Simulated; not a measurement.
Levels at Γ against strain in CaF2

```yaml
crystal:
  lattice:
    - [0.00000, 2.73125, 2.73125]
    - [2.73125, 0.00000, 2.73125]
    - [2.73125, 2.73125, 0.00000]
  atoms:
    - { symbol: Ca, position: [0.00000, 0.00000, 0.00000] }
    - { symbol: F, position: [0.25000, 0.25000, 0.25000] }
    - { symbol: F, position: [0.75000, 0.75000, 0.75000] }
```

Atom numbers follow the list: Ca1, F2, F3.

The cell is COD entry 5000222, as deposited and not checked against the literature; nothing was relaxed.

These are results of an electronic-structure code, DFT, PBEsol, all-electron LAPW, scalar-relativistic, not measurements.

Sampling and basis: a Γ-centred 8×8×8 k mesh, Fermi–Dirac smearing of 0.02 eV, basis error target 1 meV/atom, no spin polarisation.

The strain is applied along the Cartesian axes of the cell as listed (the other components stay zero). Fractional coordinates are held (clamped ions).

The valence-band top of this crystal doesn't lie at Γ but 0.26 eV above the top filled level there.

Only quantities that a quadratic follows smoothly over the whole series are listed; rougher ones are left out.

```csv
εzz,"direct gap at Γ, from the mean of the top three filled levels (eV)",singlet less doublet of the top filled triplet at Γ (eV)
-0.0300,7.522,0.221
-0.0200,7.472,0.144
-0.0100,7.419,0.071
0.0000,7.362,0.000
0.0200,7.237,-0.133
0.0300,7.170,-0.196
```

Problem. Fit the series and give the slopes at zero strain.

Solution. Least-squares fits y = p0 + p1 x + p2 x² to the rows give direct gap at Γ, from the mean of the top three filled levels (eV): p1 = -5.87, p2 = -18; singlet less doublet of the top filled triplet at Γ (eV): p1 = -6.94, p2 = 14. Without spin–orbit coupling the singlet lies 3b(εzz − εxx) above the doublet in the usual convention, so the shear deformation potential is b = -2.31 eV.

Problem. One run, at εzz = 0.0100, is withheld. Predict its row.

Solution. The fits give 7.301, -0.068; the run gave 7.301, -0.068.

Timing: 7 timed runs behind this (inputs of 3 atoms) took 16 to 19 s of wall time each (median 16 s), on one thread of Arm Neoverse V1. Launch command: `dft run input.yaml --threads 1 --pin off --max-ram 6144MiB --backend cpu --events-out ev --progress --plain --runs-dir out`. The hosts were shared with other jobs. The program was a development build.
